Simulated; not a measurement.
Start of a relaxation, 1 tBuNH2 a cell, inverted, over a hollow Se-Se-Se site (SnSe$_{2}$, P-3m1 (No. 164), (0 0 1) face):

```
CELL_PARAMETERS angstrom
7.67810 0.00000 0.00000
-3.83905 6.64943 0.00000
0.00000 0.00000 25.53820
ATOMIC_POSITIONS crystal
Se 0.33333 0.16667 0.31326
Se 0.33333 0.66667 0.31326
Se 0.83333 0.16667 0.31326
Se 0.83333 0.66667 0.31326
Sn 0.00000 0.00000 0.37567
Sn 0.00000 0.50000 0.37567
Sn 0.50000 0.00000 0.37567
Sn 0.50000 0.50000 0.37567
Se 0.16667 0.33333 0.43809
Se 0.16667 0.83333 0.43809
Se 0.66667 0.33333 0.43809
Se 0.66667 0.83333 0.43809
C 0.75737 0.84089 0.57142
C 0.79635 0.66241 0.57142
C 0.91703 0.67223 0.52230
C 0.91703 0.67224 0.62054
N 0.60486 0.47138 0.57142
H 0.90167 0.98610 0.57142
H 0.67021 0.83595 0.60668
H 0.67021 0.83595 0.53616
H 0.94391 0.54283 0.52148
H 0.06487 0.81371 0.52172
H 0.83333 0.66667 0.48625
H 0.94391 0.54283 0.62137
H 0.83331 0.66667 0.65659
H 0.06485 0.81371 0.62112
H 0.52061 0.46517 0.60431
H 0.52062 0.46519 0.53853
```

The calculation used an electronic-structure code, DFT PBE+D3(BJ), scalar-relativistic, plane waves, PAW. Cutoff 420 eV; k points 3×3×1 on the computed 28-atom cell (Γ-centred); Gaussian smearing, width 0.05 eV; no spin polarisation. A dipole correction removes the field between periodic images along c.

Atoms 1, 2, 3, 4 (counted from 1) are held. The cell is fixed. Force threshold 0.04 eV/Å.

```csv
step,E − E_final (eV),largest force (eV/Å)
1,0.847,1.287
2,0.565,0.638
3,0.358,0.239
4,0.237,0.076
5,0.166,0.083
6,0.119,0.060
7,0.090,0.050
8,0.074,0.070
9,0.066,0.085
10,0.062,0.091
11,0.058,0.112
12,0.053,0.164
13,0.047,0.171
14,0.039,0.192
15,0.031,0.210
16,0.026,0.239
17,0.021,0.229
18,0.014,0.187
19,0.009,0.133
20,0.006,0.112
21,0.004,0.085
22,0.002,0.019
23,0.002,0.019
24,0.001,0.025
25,0.000,0.022
```

(1) What is the final structure?

The end is the local minimum or symmetric point that this start leads to.

Answers

(1)
```
CELL_PARAMETERS angstrom
7.67810 0.00000 0.00000
-3.83905 6.64943 0.00000
0.00000 0.00000 25.53820
ATOMIC_POSITIONS crystal
Se 0.33333 0.16667 0.31326
Se 0.33333 0.66667 0.31326
Se 0.83333 0.16667 0.31326
Se 0.83333 0.66667 0.31326
Sn 0.00093 0.00034 0.37542
Sn 0.99930 0.49980 0.37603
Sn 0.50022 0.00130 0.37551
Sn 0.50030 0.50041 0.37576
Se 0.16612 0.33344 0.43814
Se 0.16840 0.83487 0.43823
Se 0.66668 0.33353 0.43840
Se 0.66794 0.83591 0.43797
C 0.62777 0.79283 0.60285
C 0.62487 0.59499 0.59036
C 0.83147 0.64182 0.56975
C 0.57049 0.46361 0.63953
N 0.47492 0.47646 0.54974
H 0.73979 0.88007 0.63317
H 0.47966 0.76224 0.61693
H 0.66484 0.88694 0.56756
H 0.83164 0.50214 0.56063
H 0.94976 0.72768 0.59872
H 0.87018 0.73221 0.53372
H 0.56758 0.32219 0.63069
H 0.42112 0.42676 0.65424
H 0.68005 0.54189 0.67096
H 0.33336 0.43718 0.56230
H 0.50022 0.56305 0.51704
```

Cost: 1 run of about 41 core-minutes, on AMD EPYC 7R43 (Zen 3) (shared hosts).